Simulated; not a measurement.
## Structure relaxation of YF3

All numbers below come from DFT PBE, scalar-relativistic, plane waves, PAW. Cutoff 420 eV, Γ-centred k mesh, Gaussian smearing, no spin polarisation in the final step.

The start is a database structure of YF3, space group Pnma (No. 62).

```
Y F
1.0
     6.35370    0.00000    0.00000
     0.00000    6.85450    0.00000
     0.00000    0.00000    4.39530
Y F
4 12
Direct
  0.36730 0.25000 0.05910
  0.13270 0.75000 0.55910
  0.86730 0.25000 0.44090
  0.63270 0.75000 0.94090
  0.52270 0.25000 0.59100
  0.97730 0.75000 0.09100
  0.02270 0.25000 0.90900
  0.47730 0.75000 0.40900
  0.16520 0.06430 0.37550
  0.33480 0.93570 0.87550
  0.66520 0.43570 0.12450
  0.83480 0.56430 0.62450
  0.83480 0.93570 0.62450
  0.66520 0.06430 0.12450
  0.33480 0.56430 0.87550
  0.16520 0.43570 0.37550
```

Steps on the 4×4×4 mesh (16 atoms). 10 of 12 steps are shown, and the free energy counts from the last. Trial steps that were taken back and renewals of the plane-wave basis can be among the rows.

```
step  ΔF (meV/atom) V (Å³/atom) P (GPa) largest force component (eV/Å)
   1           10.6        11.96     4.34                           0.109
   2            7.8        12.44    -1.06                           0.080
   3            6.9        12.37    -0.19                           0.051
   4            6.5        12.39     0.02                           0.032
   6            2.8        12.47     0.60                           0.034
   7            2.3        12.62     0.26                           0.014
   8            3.4        12.85     0.06                           0.068
   9            2.7        12.78    -0.04                           0.003
  10            0.4        12.78     0.13                           0.003
  12            0.0        12.85     0.05                           0.013
```

A final relaxation ran on a 4×4×6 mesh. The relaxed crystal, Pnma (No. 62):

Space group Pnma (No. 62). a = 6.191 Å, b = 6.926 Å, c = 4.825 Å, α = 90.00°, β = 90.00°, γ = 90.00°
| atom | site | symmetry | x | y | z |
| --- | --- | --- | --- | --- | --- |
| Y | 4c | .m. | 0.3641 | 0.2500 | 0.0371 |
| F | 4c | .m. | 0.5375 | 0.2500 | 0.6353 |
| F | 8d | 1 | 0.1600 | 0.0643 | 0.3462 |

```json
{
  "Volume per atom": "12.93 Å³",
  "Density": "4.68 g/cm³",
  "Energy over the elements": "-4.114 eV/atom",
  "Gap on the 4×4×6 mesh": "7.62 eV"
}
```

Energies over the elements count from the elements' standard structures at the same level (F₂ as a molecule), with no empirical corrections.

The final run used a 4×4×6 mesh on its 16-atom cell and 0.02 eV smearing.

Symmetry constrained the relaxation, so the result can be a saddle point.

Timing: 5 timed runs behind this (inputs of 2 to 16 atoms) needed 3.8 s to 5 min of wall time each (median 21 s), on one thread of Arm Neoverse V2 (where recorded). Of these: PBE single point, 21 s; PBE cell relaxation (2 runs), 4.5 to 5 min each. Launch command of the longest: `dft run input.yaml --threads 1 --pin off --max-ram 2560MiB --backend cpu --events-out ev --progress --plain --runs-dir out`. Each time covers all that its run computed. Some hosts were shared, so the times are rough. The program was a development build.
